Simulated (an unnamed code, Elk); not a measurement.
**KCl: how strain makes field gradients**

```yaml
crystal:
  lattice:
    - [3.63400, 0.00000, 0.00000]
    - [0.00000, 3.63400, 0.00000]
    - [0.00000, 0.00000, 3.63400]
  atoms:
    - { symbol: K, position: [0.00000, 0.00000, 0.00000] }
    - { symbol: Cl, position: [0.50000, 0.50000, 0.50000] }
```

Atoms are numbered in the order listed.

The cell is COD entry 1000050, as deposited and not checked against the literature; nothing was relaxed.

These are results of DFT, PBE, all-electron APW+lo, Dirac cores, scalar-relativistic bands (Elk 11.2.3 with local patches), not measurements.

Settings: a Γ-centred 7×7×7 k mesh, Fermi–Dirac smearing of 0.0136 eV, R·Kmax = 8 on the mean sphere radius, lmax = 10, no spin polarisation; local orbitals for empty d or f shells were added to the species files; the unnamed code's LAPW agrees with Elk's plain run of this crystal within 0.15 eV in the gap (where the two part, Elk's levels and gaps are left out).

The strain is applied along the Cartesian axes of the cell as listed (the other components stay zero). Fractional coordinates are held (clamped ions).

The columns are Cartesian components of the electric field gradient at the nuclei, in 10²¹ V/m².

Only quantities that a quadratic follows smoothly over the whole series are listed; rougher ones are left out.

```tsv
εzz	Vzz at K1	Vzz at Cl2
-0.0300	0.41	-0.80
-0.0200	0.27	-0.53
0.0000	0.00	0.00
0.0200	-0.25	0.50
0.0300	-0.37	0.75
```

Problem. Fit the series and give the gradient–strain slopes.

Solution. Least-squares fits y = p0 + p1 x + p2 x² to the rows give Vzz at K1: p1 = -13, p2 = 22; Vzz at Cl2: p1 = 25.8, p2 = -26. The slopes p1 are in 10²¹ V/m² per unit strain, for clamped ions.

Problem. One run, at εzz = -0.0100, is withheld. Predict its row.

Solution. The fits give 0.13, -0.26; the run gave 0.13, -0.26.

Wall time of the runs with 2 atoms in the input: unnamed code, 4.8 s on one thread (processor not recorded). The unnamed code was a development build.
